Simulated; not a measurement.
CdCu2GeSe4:

```
Cd Se Ge Cu
1.0
    -2.87410    2.87410    5.52665
     2.87410   -2.87410    5.52665
     2.87410    2.87410   -5.52665
Cd Se Ge Cu
1 4 1 2
Direct
  0.00000 0.00000 0.00000
  0.13680 0.59580 0.00000
  0.86320 0.86320 0.45900
  0.59580 0.13680 0.00000
  0.40420 0.40420 0.54100
  0.50000 0.50000 0.00000
  0.75000 0.25000 0.50000
  0.25000 0.75000 0.50000
```

* Program: an electronic-structure code
* Task: relaxation of cell and atoms
* Functional: LDA
* Potentials or basis: built-in PAW
* Cutoff: 420 eV (not typed: the program's choice for these potentials)
* k mesh: 7 × 7 × 7
* Occupations: fermi-dirac, width 0.05 eV
* Spin: no spin polarisation

At the start: volume 22.83 Å³/atom.

Q: How do energy, volume and symmetry change on relaxing?

A: It ends after 5 steps and the volume is 21.89 Å³/atom (-4.1 %); space group I-42m (No. 121, to 0.05 Å).

The path:
| step | energy change (eV) | largest force (eV/Å) | volume (Å³) |
| --- | --- | --- | --- |
| 1 | 0.0000 | 0.5051 | 182.61 |
| 2 | -0.1079 | 0.2245 | 176.10 |
| 3 | -0.1189 | 0.0416 | 174.84 |
| 4 | -0.1194 | 0.0022 | 175.09 |
| 5 | -0.1175 | 0.0023 | 175.09 |

Final structure:
```cif
data_structure
_symmetry_space_group_name_H-M 'P 1'
_symmetry_Int_Tables_number 1
_cell_length_a 6.7725
_cell_length_b 6.7725
_cell_length_c 6.7725
_cell_angle_alpha 130.588
_cell_angle_beta 130.588
_cell_angle_gamma 72.468
_cell_volume 175.09
loop_
_atom_site_label
_atom_site_type_symbol
_atom_site_fract_x
_atom_site_fract_y
_atom_site_fract_z
_atom_site_occupancy
Cd1 Cd 0.00000 0.00000 0.00000 1
Se1 Se 0.12909 0.59622 0.00000 1
Se2 Se 0.87091 0.87091 0.46713 1
Se3 Se 0.59622 0.12909 0.00000 1
Se4 Se 0.40378 0.40378 0.53287 1
Ge1 Ge 0.50000 0.50000 0.00000 1
Cu1 Cu 0.75000 0.25000 0.50000 1
Cu2 Cu 0.25000 0.75000 0.50000 1
```

Caveat: the plane-wave basis is chosen anew once the cell has moved, so the energies of steps on either side of that aren't comparable; the run has no spin polarisation; the PAW data sets come from PBE, with cores solved anew for the run's functional, which leaves a small shift of forces and pressure.

Timing: the LDA cell relaxation behind this (8 atoms in its input) took 96 s on 4 threads of Arm Neoverse V2, with a peak memory of 0.92 GiB. Launch command: `dft run input.yaml --threads 4 --pin off --max-ram 11264MiB --backend cpu --events-out ev --progress --plain --runs-dir out`. The host was shared with other jobs. The program was a development build.
